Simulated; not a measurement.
**AlCu3: convergence and cost**

One table from this session's results is given with a row withheld; the runs are named, their logs left out.

Computed with an electronic-structure code (DFT PBE, scalar-relativistic, plane waves, PAW, unless a step's input says otherwise).

2 further runs of the same task are left out: 1 for a known fault of the program, 1 set aside as unsound or not needed. Runs told in other sessions of the task aren't counted.

### The starting structure

The structure is orthorhombic, space group Pmmn (No. 59). The conventional cell has a = 4.173 Å, b = 5.107 Å, c = 4.512 Å, α = 90.00°, β = 90.00°, γ = 90.00°. Al (site symmetry mm2) has 12 Cu at 2.55 to 2.60 Å in its first shell of neighbours. Around Cu (site symmetry mm2) lie 4 Al at 2.55 Å and 8 Cu at 2.58 to 2.60 Å. Cu (site symmetry m) has 8 Cu at 2.54 to 2.60 Å and 4 Al at 2.57 to 2.60 Å in its first shell of neighbours.

Structure file:

```
Al Cu
1.0
     4.17251    0.00000    0.00000
     0.00000    5.10702    0.00000
     0.00000    0.00000    4.51172
Al Cu
2 6
Cartesian
  0.0000 0.0000 2.9827
  2.0863 2.5535 1.5290
  0.0000 2.5535 2.9898
  2.0863 0.0000 1.5219
  0.0000 1.2816 0.7222
  0.0000 3.8255 0.7222
  2.0863 1.2720 3.7895
  2.0863 3.8351 3.7895
```

Source of the structure: the Materials Project (structure only). It is taken as it stands there.

### The base input

Input file input.yaml:

```yaml
crystal:
  lattice:
    - [4.1725144, 0.0, 0.0]
    - [0.0, 5.10701746, 0.0]
    - [0.0, 0.0, 4.51171531]
  atoms:
    - { symbol: Al, position: [0.0, 0.0, 0.66111] }
    - { symbol: Al, position: [0.5, 0.5, 0.33889] }
    - { symbol: Cu, position: [0.0, 0.5, 0.66267495] }
    - { symbol: Cu, position: [0.5, 0.0, 0.33732505] }
    - { symbol: Cu, position: [0.0, 0.25094031, 0.16006468] }
    - { symbol: Cu, position: [0.0, 0.74905969, 0.16006468] }
    - { symbol: Cu, position: [0.5, 0.24905969, 0.83993532] }
    - { symbol: Cu, position: [0.5, 0.75094031, 0.83993532] }
basis:
  ecutwfc: 420
kpoints:
  mp_grid: { grid: [8, 8, 8] }
hamiltonian:
  xc: pbe
scf:
  occupations: { method: gaussian, width: 0.1 }
output:
  forces: true
  stress: true
  eigenvalues: true
  populations: true
```

Its results, from an earlier run: -5103.4402 eV/atom at zero smearing, pressure 5.79 GPa, largest force 0.060 eV/Å, no gap on the mesh, in 7 SCF cycles and 50 s.

The first run:

Input file input.yaml:

```yaml
crystal:
  lattice:
    - [4.1725144, 0.0, 0.0]
    - [0.0, 5.10701746, 0.0]
    - [0.0, 0.0, 4.51171531]
  atoms:
    - { symbol: Al, position: [0.0, 0.0, 0.66111] }
    - { symbol: Al, position: [0.5, 0.5, 0.33889] }
    - { symbol: Cu, position: [0.0, 0.5, 0.66267495] }
    - { symbol: Cu, position: [0.5, 0.0, 0.33732505] }
    - { symbol: Cu, position: [0.0, 0.25094031, 0.16006468] }
    - { symbol: Cu, position: [0.0, 0.74905969, 0.16006468] }
    - { symbol: Cu, position: [0.5, 0.24905969, 0.83993532] }
    - { symbol: Cu, position: [0.5, 0.75094031, 0.83993532] }
basis:
  ecutwfc: 420
kpoints:
  mp_grid: { grid: [1, 1, 1] }
hamiltonian:
  xc: pbe
scf:
  occupations: { method: gaussian, width: 0.1 }
output:
  forces: true
  stress: true
  eigenvalues: true
```

The run is started by

```sh
dft run input.yaml --threads 2 --pin off --max-ram 5120MiB --backend cpu --events-out ev --progress --plain --runs-dir out
```

Among the steps run: K-point mesh: 1×1×1; K-point mesh set to 2×2×2; K-point mesh set to 4×2×2; K-point mesh: 4×4×4; K-point mesh set to 6×4×6; K-point mesh set to 6×6×6; K-point mesh: 8×6×8; K-point mesh set to 10×8×10; K-point mesh set to 12×10×10; K-point mesh: 14×10×12.

One of the session's tables, all rows but one given; the rest of the session is left out.

It belongs to the step «The sweep of the k-point mesh side by side». 

| mesh | ΔE (meV/atom) | pressure (GPa) | largest change of a force component (eV/Å) |
| --- | --- | --- | --- |
| 1×1×1 | 355 | 7.81 | 0.568 |
| 2×2×2 | 12.4 | 5.21 | 0.180 |
| 4×2×2 | ? | ? | ? |
| 4×4×4 | -6.52 | 5.91 | 0.055 |
| 6×4×6 | -7.71 | 5.70 | 0.026 |
| 6×6×6 | -2.51 | 5.72 | 0.024 |
| 8×6×8 | 1.71 | 5.76 | 0.016 |
| 8×8×8 | -0.19 | 5.79 | 0.005 |
| 10×8×10 | 0.20 | 5.77 | 0.010 |
| 12×10×10 | 0.29 | 5.79 | 0.004 |
| 14×10×12 | 0.00 | 5.77 | 0.000 |

Estimate the missing values for 4×2×2.

The run gave: ΔE (meV/atom): 32.5; pressure (GPa): 6.18; largest change of a force component (eV/Å): 0.117. In the column «ΔE (meV/atom)» it lies between 2×2×2 (12.4) and 1×1×1 (355).

Caveats from the session: The error changes sign along the series, since a k mesh isn't variational, and a metal needs dense meshes to resolve its Fermi surface.

Cost: 11 of the runs behind this (PBE single point; inputs of 8 atoms) took 1.7 s to 1.8 min of wall time each (median 24 s), on 2 threads of Intel Xeon at 2.5 GHz (Skylake/Cascade Lake) or Intel Xeon at 2.7 GHz. The hosts were shared, and the program was a development build.
